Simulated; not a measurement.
CuAu3: the effect of functional

The system is CuAu3.

```
CELL_PARAMETERS angstrom
4.05806 0.00000 0.00000
0.00000 4.05806 0.00000
0.00000 0.00000 4.05806
ATOMIC_POSITIONS crystal
Au 0.50000 0.50000 0.00000
Au 0.50000 0.00000 0.50000
Au 0.00000 0.50000 0.50000
Cu 0.00000 0.00000 0.00000
```

The cell isn't the ideal one: volume scaled by 1.06.

Alike in all runs:

* Program: an electronic-structure code
* Task: single point
* Potentials or basis: all-electron LAPW, scalar-relativistic
* Cutoff: 233 eV (chosen from the basis error)
* Basis error allowed: 0.002 eV/atom
* k mesh: 7 × 7 × 7
* Occupations: fermi-dirac, width 0.05 eV
* Spin: no spin polarisation

```tsv
functional	pressure (GPa)
LDA	?
PBEsol	-9.3
r2SCAN	-5.1
```

Task: What does the run with functional LDA give?

Result: Pressure -13.7 GPa.

Time and hardware: 3 timed runs behind this (inputs of 4 atoms) took 23 to 30 s of wall time each, on 2 threads of Arm Neoverse V1. The hosts were shared, so the times are rough. The program was a development build.
